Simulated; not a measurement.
Crystal: NbRu.

```
Ru Nb
1.0
     3.18400    0.00000    0.00000
     0.00000    3.18400    0.00000
     0.00000    0.00000    3.18400
Ru Nb
1 1
Direct
  0.50000 0.50000 0.50000
  0.00000 0.00000 0.00000
```

Base run:

```yaml
Program: an electronic-structure code
Functional: LDA
Potentials_or_basis: built-in PAW
Cutoff: "420 eV (not typed: the program's choice for these potentials)"
k_mesh: 8 × 8 × 8
Occupations: fermi-dirac, width 0.05 eV
Spin: no spin polarisation
```

Its results: band gap on the k mesh none (metal or under the smearing width); pressure -14.2 GPa.

Problem. The run is repeated on the same cell with these changes: functional from LDA to PBEsol. What comes out?

Solution. Band gap on the k mesh none (metal or under the smearing width); pressure -9.6 GPa.

PBEsol binds less tightly than LDA, so the same cell stands under more pressure.

Caveats: the PAW data sets come from PBE, with cores solved anew for the run's functional, which leaves a small shift of forces and pressure.

Wall times with 2 atoms in the input: PBEsol band structure, 0.55 s on 2 threads of AMD EPYC 9R45 (Zen 5); LDA band structure, 2 s on 2 threads of Arm Neoverse V1. Each time covers all that its run computed. The hosts were shared with other jobs. The program was a development build.
